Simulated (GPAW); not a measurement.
Crystal: AlN.

```xyz
4
Lattice="3.1130 0.0000 0.0000 -1.5565 2.6959 0.0000 0.0000 0.0000 4.9810" Properties=species:S:1:pos:R:3 pbc="T T T"
Al    1.5565    0.8986    2.4905
Al    0.0000    1.7973    0.0000
N     1.5565    0.8986    4.3833
N     0.0000    1.7973    1.8928
```

| Property | Result |
| --- | --- |
| Program | GPAW 26.7.0 |
| Task | relaxation of cell and atoms |
| Functional | RPBE |
| Potentials or basis | the program's PAW data sets (release 1.2.1) made for this functional |
| Cutoff | 800 eV |
| Basis | pw |
| k mesh | 7 × 7 × 4 |
| Occupations | fermi-dirac, width 0.05 eV |
| Spin | no spin polarisation |

At the start: pressure 8.4 GPa; volume 10.45 Å³/atom.

How do energy, volume and symmetry change on relaxing?

Over 10 steps the energy falls by 13.0 meV/atom and the volume is 10.88 Å³/atom (+4.2 %); space group P6_3mc (No. 186, to 0.05 Å).

The path:
```csv
step,energy change (eV),largest force (eV/Å),pressure (GPa),volume (Å³)
1,0.0000,0.1421,8.36,41.80
2,-0.0137,0.0782,7.07,42.05
3,-0.0493,0.1132,1.02,43.31
4,-0.0510,0.0880,0.33,43.47
5,-0.0520,0.0279,-0.11,43.57
6,-0.0521,0.0054,-0.06,43.56
7,-0.0520,0.0009,0.00,43.55
8,-0.0520,0.0017,0.03,43.54
9,-0.0521,0.0035,0.06,43.54
10,-0.0521,0.0030,0.05,43.54
```

Final structure:
```yaml
crystal:
  lattice:
    - [3.15353, 0.00000, 0.00000]
    - [-1.57677, 2.73104, 0.00000]
    - [0.00000, 0.00000, 5.05548]
  atoms:
    - { symbol: Al, position: [0.66667, 0.33333, 0.49930] }
    - { symbol: Al, position: [0.33333, 0.66667, 0.99930] }
    - { symbol: N, position: [0.66667, 0.33333, 0.88075] }
    - { symbol: N, position: [0.33333, 0.66667, 0.38074] }
```

Caveat: the real-space grid changes only in steps as the cell moves.

Time and hardware: the RPBE cell relaxation behind this (4 atoms in its input) took 2.9 min (wall time) on one thread of Arm Neoverse V2. The host was shared with other jobs.
